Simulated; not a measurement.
# AlH4NF4: checks on the settings of a gradient run

More tests of how the quadrupolar parameters of AlH4NF4 respond to changes of cell, atoms or settings. The cell is a deposited structure from the Crystallography Open Database (COD). Its positions were relaxed in an earlier run. Planned: a check of shift with total_charge; a check of chi_scale with ecutrho_ratio with kind with precision.

Method: DFT, PBE, plane-wave PAW, default files, scalar-relativistic, as far as a step names no other.

## Step 1: The system as given

Symmetry: P4_2/mbc, No. 135, tetragonal system. Conventional cell: a = 5.056 Å, b = 5.056 Å, c = 12.711 Å, α = 90.00°, β = 90.00°, γ = 90.00°. Around Al (site symmetry 2/m) lie 6 F at 1.79 to 1.83 Å. H (site symmetry 1) has 1 N at 1.04 Å as nearest neighbours. Around N (site symmetry -4) lie 4 H at 1.04 Å. Around F (site symmetry 2) lie 1 Al at 1.79 Å. F (site symmetry m) is surrounded by 2 Al at 1.83 Å.

Coordinates:

```cif
data_structure
_symmetry_space_group_name_H-M 'P4_2/mbc'
_symmetry_Int_Tables_number 135
_cell_length_a 5.0564
_cell_length_b 5.0564
_cell_length_c 12.7113
_cell_angle_alpha 90.000
_cell_angle_beta 90.000
_cell_angle_gamma 90.000
_cell_volume 324.99
loop_
_atom_site_label
_atom_site_type_symbol
_atom_site_symmetry_multiplicity
_atom_site_Wyckoff_symbol
_atom_site_fract_x
_atom_site_fract_y
_atom_site_fract_z
_atom_site_occupancy
Al1 Al 4 c 0.00000 0.50000 0.00000 1
H1 H 16 i 0.00128 0.83170 0.20342 1
N1 N 4 b 0.00000 0.00000 0.25000 1
F1 F 8 f 0.00000 0.50000 0.14081 1
F2 F 8 h 0.30458 0.30417 0.00000 1
```

The earlier run gave: gap on the mesh 7.05 eV, largest force 0.006 eV/Å, pressure 2.7 GPa.

The printed gradients, by site:

| site | atoms | first shell | V_zz (10²¹ V/m²) | η | C_Q (MHz) |
| --- | --- | --- | --- | --- | --- |
| Al | 1, 2, 3, 4 | 6 F at 1.79–1.83 Å | -1.97 | 0.04 | -6.97 (²⁷Al) |
| H | 5, 6, 7, 8, … | 1 N at 1.04 Å; also 1 F at 1.86 Å | 2.75 | 0.02 | 0.190 (²H) |
| N | 21, 22, 23, 24 | 4 H at 1.04 Å | -0.031 | 0.00 | -0.015 (¹⁴N) |
| F25 | 25, 26, 27, 28, … | 1 Al at 1.79 Å; also 4 H at 1.86–2.59 Å | 5.79 | 0.71 | – |
| F33 | 33, 34, 35, 36, … | 2 Al at 1.83 Å, angle 155° | 11.57 | 0.08 | – |

V_zz is the principal component of the electric field gradient with the largest magnitude, η = (V_xx − V_yy)/V_zz and C_Q = eQV_zz/h. Nuclear quadrupole moments: year-2017 set (Pyykkö). A dash under C_Q marks elements without a common quadrupolar isotope.

## Step 2: A check on settings: kpoints.mp_grid.shift = [0.5, 0.5, 0.5], total_charge = 1

input.yaml reads:

```yaml
crystal:
  lattice:
    - [5.0564, 0.0, 0.0]
    - [0.0, 5.0564, 0.0]
    - [0.0, 0.0, 12.7113]
  atoms:
    - { symbol: Al, position: [0.0, 0.5, 0.0] }
    - { symbol: Al, position: [0.5, 0.0, 0.5] }
    - { symbol: Al, position: [0.5, 0.0, 0.0] }
    - { symbol: Al, position: [0.0, 0.5, 0.5] }
    - { symbol: H, position: [0.0012818936, 0.8316982858, 0.2034157404] }
    - { symbol: H, position: [0.1683017142, 0.0012818936, 0.7034157404] }
    - { symbol: H, position: [0.9987181064, 0.1683017142, 0.2034157404] }
    - { symbol: H, position: [0.8316982858, 0.9987181064, 0.7034157404] }
    - { symbol: H, position: [0.5012818936, 0.6683017142, 0.7965842596] }
    - { symbol: H, position: [0.6683017142, 0.4987181064, 0.2965842596] }
    - { symbol: H, position: [0.4987181064, 0.3316982858, 0.7965842596] }
    - { symbol: H, position: [0.3316982858, 0.5012818936, 0.2965842596] }
    - { symbol: H, position: [0.9987181064, 0.1683017142, 0.7965842596] }
    - { symbol: H, position: [0.8316982858, 0.9987181064, 0.2965842596] }
    - { symbol: H, position: [0.0012818936, 0.8316982858, 0.7965842596] }
    - { symbol: H, position: [0.1683017142, 0.0012818936, 0.2965842596] }
    - { symbol: H, position: [0.4987181064, 0.3316982858, 0.2034157404] }
    - { symbol: H, position: [0.3316982858, 0.5012818936, 0.7034157404] }
    - { symbol: H, position: [0.5012818936, 0.6683017142, 0.2034157404] }
    - { symbol: H, position: [0.6683017142, 0.4987181064, 0.7034157404] }
    - { symbol: "N", position: [0.0, 0.0, 0.25] }
    - { symbol: "N", position: [0.0, 0.0, 0.75] }
    - { symbol: "N", position: [0.5, 0.5, 0.75] }
    - { symbol: "N", position: [0.5, 0.5, 0.25] }
    - { symbol: F, position: [0.0, 0.5, 0.1408119035] }
    - { symbol: F, position: [0.5, 0.0, 0.6408119035] }
    - { symbol: F, position: [0.5, 0.0, 0.8591880965] }
    - { symbol: F, position: [0.0, 0.5, 0.3591880965] }
    - { symbol: F, position: [0.0, 0.5, 0.8591880965] }
    - { symbol: F, position: [0.5, 0.0, 0.3591880965] }
    - { symbol: F, position: [0.5, 0.0, 0.1408119035] }
    - { symbol: F, position: [0.0, 0.5, 0.6408119035] }
    - { symbol: F, position: [0.3045838993, 0.3041746459, 0.0] }
    - { symbol: F, position: [0.6958253541, 0.3045838993, 0.5] }
    - { symbol: F, position: [0.6954161007, 0.6958253541, 0.0] }
    - { symbol: F, position: [0.3041746459, 0.6954161007, 0.5] }
    - { symbol: F, position: [0.8045838993, 0.1958253541, 0.0] }
    - { symbol: F, position: [0.1958253541, 0.1954161007, 0.5] }
    - { symbol: F, position: [0.1954161007, 0.8041746459, 0.0] }
    - { symbol: F, position: [0.8041746459, 0.8045838993, 0.5] }
kpoints:
  mp_grid: { grid: [4, 4, 2], shift: [0.5, 0.5, 0.5] }
scf:
  occupations: { method: fermi_dirac, width: 0.02 }
hamiltonian:
  xc: pbe
  pseudopotentials: { kind: paw }
output:
  forces: true
  stress: true
  populations: true
  efg:
    quadrupole_moments_barn: { Al: 0.1466, H: 0.00285783, "N": 0.02044 }
    contact_densities: true
total_charge: 1
```

On the command line:

```sh
$ dft run input.yaml --threads 1 --pin off --max-ram 3072MiB --backend cpu --events-out ev --progress --plain --runs-dir out
```

What it wrote:

```text
Warning: RAYON_NUM_THREADS=1 ignored (pool sized by the plan → 1); use --threads N
Engine: dft, x86_64-unknown-linux-gnu
Pseudopotentials: kind: paw
Pseudopotential: Al, paw, valence charge 3, recommended cutoff 420 eV (normal), Al.paw
Pseudopotential: H, paw, valence charge 1, recommended cutoff 420 eV (normal), H.paw
Pseudopotential: N, paw, valence charge 5, recommended cutoff 420 eV (normal), N.paw
Pseudopotential: F, paw, valence charge 7, recommended cutoff 420 eV (normal), F.paw
Functional definition: PBE
  parameter kappa = 0.804
  parameter beta = 0.06672455060314922
  exchange = pbe_x(kappa = kappa, mu = beta*pi^2/3)
  correlation = pbe_c(beta = beta)
Crystal: 40 atoms, lattice volume = 324.992 Å³
Basis set: ecut = 420 eV, 6359 PW (Γ), exchange–correlation on 72×72×180 points (8 copies of the dense FFT grid, shifted against one another)
Bands: 120, of which v1, the nominal top of the filled ones, is band 80 counted from 1 (79 counted from 0)
Symmetry: 16 space group operations
Space group: P42/mbc (ITA 135), of the structure as read, at distance tolerance 6.9e-5 Å
k-points: 3 of 32
Non-local potential: Al, projectors of the file, l = 0: 2, l = 1: 2, l = 2: 1
Non-local potential: H, projectors of the file, l = 0: 2, l = 1: 1
Non-local potential: N, projectors of the file, l = 0: 2, l = 1: 2, l = 2: 1
Non-local potential: F, projectors of the file, l = 0: 2, l = 1: 2, l = 2: 1
PAW form: soft (Blöchl's): semilocal exchange-correlation on the pseudo side does not see the compensation charge
PAW one-centre angular grid: Al, 110 points (default); XC on 64 Gauss nodes
PAW one-centre angular grid: H, 110 points (default); XC on 64 Gauss nodes
PAW one-centre angular grid: N, 110 points (default); XC on 64 Gauss nodes
PAW one-centre angular grid: F, 110 points (default); XC on 64 Gauss nodes
Initial density: superposition of atomic densities (neutral atoms scaled as one to the charged cell's electrons: chi_scale 0, normalization atom), corrected by the library's trained network
Initial wavefunctions: pseudopotential atomic-orbital guess
Functional: x = pbe(κ = 0.804, μ = 0.2195149727645171), c = pbe(β = 0.06672455060314922)
SCF iter   1: F=—  HF=-16908.839341 eV  |F-HF|=—  |Δ(HF+E_count)|=         —  Δρ=1.60e-2  dr2=4.74e-1  ethr=1.77e-3  ⟨swp⟩=6.0  Hψ=1553  notcnv=0  defer=25
preconditioner: auto → LDOS  [metal: Δε(μ)=0.035 eV  Ē_g=20.000 eV  σ=0.020 eV  W_gap=0.37  n_scr=72 (ndim 8)  ℏωp=26.0 eV  f_vac=0.055  D(μ)=23.52/eV (n_scr^D=246)  β→1.0]
SCF iter   2: F=—  HF=-16908.727949 eV  |F-HF|=—  |Δ(HF+E_count)|=   1.11e-1  Δρ=1.07e-2  dr2=1.88e-1  ethr=2.98e-4  ⟨swp⟩=2.0  Hψ=677  notcnv=0  defer=97
SCF iter   3: F=—  HF=-16908.700810 eV  |F-HF|=—  |Δ(HF+E_count)|=   2.71e-2  Δρ=3.93e-3  dr2=5.55e-2  ethr=1.18e-4  ⟨swp⟩=2.0  Hψ=516  notcnv=0  defer=97
SCF iter   4: F=—  HF=-16908.695758 eV  |F-HF|=—  |Δ(HF+E_count)|=   5.05e-3  Δρ=3.06e-3  dr2=3.55e-2  ethr=3.49e-5  ⟨swp⟩=2.0  Hψ=286  notcnv=0  defer=97
SCF iter   5: F=—  HF=-16908.691129 eV  |F-HF|=—  |Δ(HF+E_count)|=   4.63e-3  Δρ=2.14e-3  dr2=1.25e-2  ethr=2.23e-5  ⟨swp⟩=2.7  Hψ=392  notcnv=0  defer=97
SCF iter   6: F=—  HF=-16908.688508 eV  |F-HF|=—  |Δ(HF+E_count)|=   2.62e-3  Δρ=5.40e-4  dr2=7.21e-4  ethr=7.84e-6  ⟨swp⟩=2.3  Hψ=439  notcnv=0  defer=97
SCF iter   7: F=—  HF=-16908.688466 eV  |F-HF|=—  |Δ(HF+E_count)|=   4.21e-5  Δρ=1.87e-4  dr2=1.18e-4  ethr=4.54e-7  ⟨swp⟩=2.0  Hψ=439  notcnv=0  defer=97
SCF iter   8: F=—  HF=-16908.688452 eV  |F-HF|=—  |Δ(HF+E_count)|=   1.43e-5  Δρ=7.35e-5  dr2=1.82e-5  ethr=7.40e-8  ⟨swp⟩=2.0  Hψ=449  notcnv=0  defer=97
SCF iter   9: F=—  HF=-16908.686506 eV  |F-HF|=—  |Δ(HF+E_count)|=   1.95e-3  Δρ=1.79e-5  dr2=1.02e-6  ethr=1.15e-8  ⟨swp⟩=2.0  Hψ=576  notcnv=0  defer=97
SCF iter  10: F=-16908.686506 eV  HF=-16908.686506 eV  |F-HF|=1.86e-10  |Δ(HF+E_count)|=   3.95e-8  Δρ=2.82e-6  dr2=1.54e-8  ethr=6.29e-11  ⟨swp⟩=12.7  Hψ=2350  notcnv=0
SCF 1 converged in 10 iterations: F = -16908.686506 eV  dr2 = 1.54e-8
SCF converged after 10 iterations
Free energy (F): -16908.686506 eV
Harris-Foulkes:  -16908.686506 eV  (|F-HF|=1.86e-10)
Internal energy: -16908.655179 eV  (E = F + TS)
E sigma→0 (E₀):  -16908.670843 eV
Entropy (-TS):   -0.031327 eV (-0.783 meV/atom)
Fermi energy:    0.135868 eV
--- Per-component energies (eV) ---
[... 15 lines left out ...]
--- Forces (eV/Å), atoms counted from 1 ---
  atom   1  Al     0.00000000    -0.00000000     0.00000000
  atom   2  Al     0.00000000    -0.00000000     0.00000000
  atom   3  Al     0.00000000     0.00000000     0.00000000
  atom   4  Al     0.00000000     0.00000000     0.00000000
  atom   5  H     -0.00048890     0.05339565     0.01815158
  atom   6  H     -0.05339565    -0.00048890     0.01815158
  atom   7  H      0.00048890    -0.05339565     0.01815158
  atom   8  H      0.05339565     0.00048890     0.01815158
  atom   9  H     -0.00048890    -0.05339565    -0.01815158
  atom  10  H     -0.05339565     0.00048890    -0.01815158
  atom  11  H      0.00048890     0.05339565    -0.01815158
  atom  12  H      0.05339565    -0.00048890    -0.01815158
  atom  13  H      0.00048890    -0.05339565    -0.01815158
  atom  14  H      0.05339565     0.00048890    -0.01815158
  atom  15  H     -0.00048890     0.05339565    -0.01815158
  atom  16  H     -0.05339565    -0.00048890    -0.01815158
  atom  17  H      0.00048890     0.05339565     0.01815158
  atom  18  H      0.05339565    -0.00048890     0.01815158
  atom  19  H     -0.00048890    -0.05339565     0.01815158
  atom  20  H     -0.05339565     0.00048890     0.01815158
  atom  21  N      0.00000000     0.00000000     0.00000000
  atom  22  N      0.00000000     0.00000000     0.00000000
  atom  23  N      0.00000000     0.00000000     0.00000000
  atom  24  N      0.00000000     0.00000000     0.00000000
  atom  25  F      0.00000000     0.00000000    -0.07701964
  atom  26  F      0.00000000     0.00000000    -0.07701964
  atom  27  F     -0.00000000    -0.00000000     0.07701964
  atom  28  F      0.00000000     0.00000000     0.07701964
  atom  29  F     -0.00000000     0.00000000     0.07701964
  atom  30  F     -0.00000000     0.00000000     0.07701964
  atom  31  F      0.00000000     0.00000000    -0.07701964
  atom  32  F      0.00000000    -0.00000000    -0.07701964
  atom  33  F     -0.01633054    -0.00206858     0.00000000
  atom  34  F      0.00206858    -0.01633054     0.00000000
  atom  35  F      0.01633054     0.00206858     0.00000000
  atom  36  F     -0.00206858     0.01633054     0.00000000
  atom  37  F     -0.01633054     0.00206858     0.00000000
  atom  38  F      0.00206858     0.01633054     0.00000000
  atom  39  F      0.01633054    -0.00206858     0.00000000
  atom  40  F     -0.00206858    -0.01633054     0.00000000
  max |Σ_I F_I| component: 3.43e-17 eV/Å
--- Stress (GPa, compression-positive) ---
        3.919190       0.000000       0.000000
        0.000000       3.919190       0.000000
        0.000000       0.000000       3.735564
  P = ⅓ Tr σ = 3.8580 GPa (38.580 kbar)
--- PAW observables at the nuclei: V_zz in 10²¹ V/m², potentials from the cell's mean, atoms counted from 1 ---
  atom   1  Al V_zz =    -1.862643   η = 0.0366   by run symmetry: allowed   C_q = -6.6026 MHz
            electrostatic potential = -1223.670182 V   contact ρ = 10076.804947 e/Å³
  atom   2  Al V_zz =    -1.862643   η = 0.0366   by run symmetry: allowed   C_q = -6.6026 MHz
            electrostatic potential = -1223.670182 V   contact ρ = 10076.804947 e/Å³
  atom   3  Al V_zz =    -1.862643   η = 0.0366   by run symmetry: allowed   C_q = -6.6026 MHz
            electrostatic potential = -1223.670182 V   contact ρ = 10076.804947 e/Å³
  atom   4  Al V_zz =    -1.862643   η = 0.0366   by run symmetry: allowed   C_q = -6.6026 MHz
            electrostatic potential = -1223.670182 V   contact ρ = 10076.804947 e/Å³
  atom   5  H  V_zz =    +2.795241   η = 0.0152   by run symmetry: allowed   C_q = +0.1932 MHz
            electrostatic potential = -35.900731 V   contact ρ = 2.967463 e/Å³
  atom   6  H  V_zz =    +2.795241   η = 0.0152   by run symmetry: allowed   C_q = +0.1932 MHz
            electrostatic potential = -35.900731 V   contact ρ = 2.967463 e/Å³
  atom   7  H  V_zz =    +2.795241   η = 0.0152   by run symmetry: allowed   C_q = +0.1932 MHz
            electrostatic potential = -35.900731 V   contact ρ = 2.967463 e/Å³
  atom   8  H  V_zz =    +2.795241   η = 0.0152   by run symmetry: allowed   C_q = +0.1932 MHz
            electrostatic potential = -35.900731 V   contact ρ = 2.967463 e/Å³
  atom   9  H  V_zz =    +2.795241   η = 0.0152   by run symmetry: allowed   C_q = +0.1932 MHz
            electrostatic potential = -35.900731 V   contact ρ = 2.967463 e/Å³
  atom  10  H  V_zz =    +2.795241   η = 0.0152   by run symmetry: allowed   C_q = +0.1932 MHz
            electrostatic potential = -35.900731 V   contact ρ = 2.967463 e/Å³
  atom  11  H  V_zz =    +2.795241   η = 0.0152   by run symmetry: allowed   C_q = +0.1932 MHz
            electrostatic potential = -35.900731 V   contact ρ = 2.967463 e/Å³
  atom  12  H  V_zz =    +2.795241   η = 0.0152   by run symmetry: allowed   C_q = +0.1932 MHz
            electrostatic potential = -35.900731 V   contact ρ = 2.967463 e/Å³
  atom  13  H  V_zz =    +2.795241   η = 0.0152   by run symmetry: allowed   C_q = +0.1932 MHz
            electrostatic potential = -35.900731 V   contact ρ = 2.967463 e/Å³
  atom  14  H  V_zz =    +2.795241   η = 0.0152   by run symmetry: allowed   C_q = +0.1932 MHz
            electrostatic potential = -35.900731 V   contact ρ = 2.967463 e/Å³
  atom  15  H  V_zz =    +2.795241   η = 0.0152   by run symmetry: allowed   C_q = +0.1932 MHz
            electrostatic potential = -35.900731 V   contact ρ = 2.967463 e/Å³
  atom  16  H  V_zz =    +2.795241   η = 0.0152   by run symmetry: allowed   C_q = +0.1932 MHz
            electrostatic potential = -35.900731 V   contact ρ = 2.967463 e/Å³
  atom  17  H  V_zz =    +2.795241   η = 0.0152   by run symmetry: allowed   C_q = +0.1932 MHz
            electrostatic potential = -35.900731 V   contact ρ = 2.967463 e/Å³
  atom  18  H  V_zz =    +2.795241   η = 0.0152   by run symmetry: allowed   C_q = +0.1932 MHz
            electrostatic potential = -35.900731 V   contact ρ = 2.967463 e/Å³
  atom  19  H  V_zz =    +2.795241   η = 0.0152   by run symmetry: allowed   C_q = +0.1932 MHz
            electrostatic potential = -35.900731 V   contact ρ = 2.967463 e/Å³
  atom  20  H  V_zz =    +2.795241   η = 0.0152   by run symmetry: allowed   C_q = +0.1932 MHz
            electrostatic potential = -35.900731 V   contact ρ = 2.967463 e/Å³
  atom  21  N  V_zz =    -0.048768   η = 0.0000   by run symmetry: allowed   C_q = -0.0241 MHz
            electrostatic potential = -507.862366 V   contact ρ = 1410.736265 e/Å³
  atom  22  N  V_zz =    -0.048768   η = 0.0000   by run symmetry: allowed   C_q = -0.0241 MHz
            electrostatic potential = -507.862366 V   contact ρ = 1410.736265 e/Å³
  atom  23  N  V_zz =    -0.048768   η = 0.0000   by run symmetry: allowed   C_q = -0.0241 MHz
            electrostatic potential = -507.862366 V   contact ρ = 1410.736265 e/Å³
  atom  24  N  V_zz =    -0.048768   η = 0.0000   by run symmetry: allowed   C_q = -0.0241 MHz
            electrostatic potential = -507.862366 V   contact ρ = 1410.736265 e/Å³
  atom  25  F  V_zz =    +3.799312   η = 0.5334   by run symmetry: allowed
            electrostatic potential = -734.612105 V   contact ρ = 3127.236934 e/Å³
  atom  26  F  V_zz =    +3.799312   η = 0.5334   by run symmetry: allowed
            electrostatic potential = -734.612105 V   contact ρ = 3127.236934 e/Å³
  atom  27  F  V_zz =    +3.799312   η = 0.5334   by run symmetry: allowed
            electrostatic potential = -734.612105 V   contact ρ = 3127.236934 e/Å³
  atom  28  F  V_zz =    +3.799312   η = 0.5334   by run symmetry: allowed
            electrostatic potential = -734.612105 V   contact ρ = 3127.236934 e/Å³
  atom  29  F  V_zz =    +3.799312   η = 0.5334   by run symmetry: allowed
            electrostatic potential = -734.612105 V   contact ρ = 3127.236934 e/Å³
  atom  30  F  V_zz =    +3.799312   η = 0.5334   by run symmetry: allowed
            electrostatic potential = -734.612105 V   contact ρ = 3127.236934 e/Å³
  atom  31  F  V_zz =    +3.799312   η = 0.5334   by run symmetry: allowed
            electrostatic potential = -734.612105 V   contact ρ = 3127.236934 e/Å³
  atom  32  F  V_zz =    +3.799312   η = 0.5334   by run symmetry: allowed
            electrostatic potential = -734.612105 V   contact ρ = 3127.236934 e/Å³
  atom  33  F  V_zz =   +10.457338   η = 0.2806   by run symmetry: allowed
            electrostatic potential = -733.965443 V   contact ρ = 3125.785893 e/Å³
  atom  34  F  V_zz =   +10.457338   η = 0.2806   by run symmetry: allowed
            electrostatic potential = -733.965443 V   contact ρ = 3125.785893 e/Å³
  atom  35  F  V_zz =   +10.457338   η = 0.2806   by run symmetry: allowed
            electrostatic potential = -733.965443 V   contact ρ = 3125.785893 e/Å³
  atom  36  F  V_zz =   +10.457338   η = 0.2806   by run symmetry: allowed
            electrostatic potential = -733.965443 V   contact ρ = 3125.785893 e/Å³
  atom  37  F  V_zz =   +10.457338   η = 0.2806   by run symmetry: allowed
            electrostatic potential = -733.965443 V   contact ρ = 3125.785893 e/Å³
  atom  38  F  V_zz =   +10.457338   η = 0.2806   by run symmetry: allowed
            electrostatic potential = -733.965443 V   contact ρ = 3125.785893 e/Å³
  atom  39  F  V_zz =   +10.457338   η = 0.2806   by run symmetry: allowed
            electrostatic potential = -733.965443 V   contact ρ = 3125.785893 e/Å³
  atom  40  F  V_zz =   +10.457338   η = 0.2806   by run symmetry: allowed
            electrostatic potential = -733.965443 V   contact ρ = 3125.785893 e/Å³
--- Band table (eV) ---
[... 3 lines left out ...]
--- Löwdin populations: 40 sites ---
  site symbol       q [e]
     0     Al      1.5121
     1     Al      1.5121
     2     Al      1.5121
     3     Al      1.5121
     4      H      0.6523
     5      H      0.6523
     6      H      0.6523
     7      H      0.6523
     8      H      0.6523
     9      H      0.6523
    10      H      0.6523
    11      H      0.6523
    12      H      0.6523
    13      H      0.6523
    14      H      0.6523
    15      H      0.6523
    16      H      0.6523
    17      H      0.6523
    18      H      0.6523
    19      H      0.6523
    20      N      5.4666
    21      N      5.4666
    22      N      5.4666
    23      N      5.4666
    24      F      7.5017
    25      F      7.5017
    26      F      7.5017
    27      F      7.5017
    28      F      7.5017
    29      F      7.5017
    30      F      7.5017
    31      F      7.5017
    32      F      7.4460
    33      F      7.4460
    34      F      7.4460
    35      F      7.4460
    36      F      7.4460
    37      F      7.4460
    38      F      7.4460
    39      F      7.4460
  spilling = 0.006709 (of n_electrons = 159.000000)
```

Run time: 25 s. Hardware: 1 thread of Intel Xeon Platinum 8259CL at 2.50GHz (Skylake/Cascade Lake), shared host; peak memory 0.65 GiB.

State: no gap over 0.1 eV on the mesh, largest force 0.077 eV/Å, pressure 3.9 GPa. The extra charge sits in the bands of this small cell, so the Fermi level lies in a band.

Against step 1 (V_zz in 10²¹ V/m²):

| site | atoms | V_zz, PBE relaxed | V_zz, new settings | η, PBE relaxed | η, new settings |
| --- | --- | --- | --- | --- | --- |
| Al | 1, 2, 3, … | -1.97 | -1.86 | 0.04 | 0.04 |
| H | 5, 6, 7, … | 2.75 | 2.80 | 0.02 | 0.02 |
| N | 21, 22, 23, … | -0.031 | -0.049 | 0.00 | 0.00 |
| F25 | 25, 26, 27, … | 5.79 | 3.80 | 0.71 | 0.53 |
| F33 | 33, 34, 35, … | 11.57 | 10.46 | 0.08 | 0.28 |

The sizes of the gradients above 0.15 moved by 7 % in the median, 34 % at the site that moves most (small gradients counted from 0.15; F25, 5.79 to 3.80).

(Continued in part 2 of 2.)
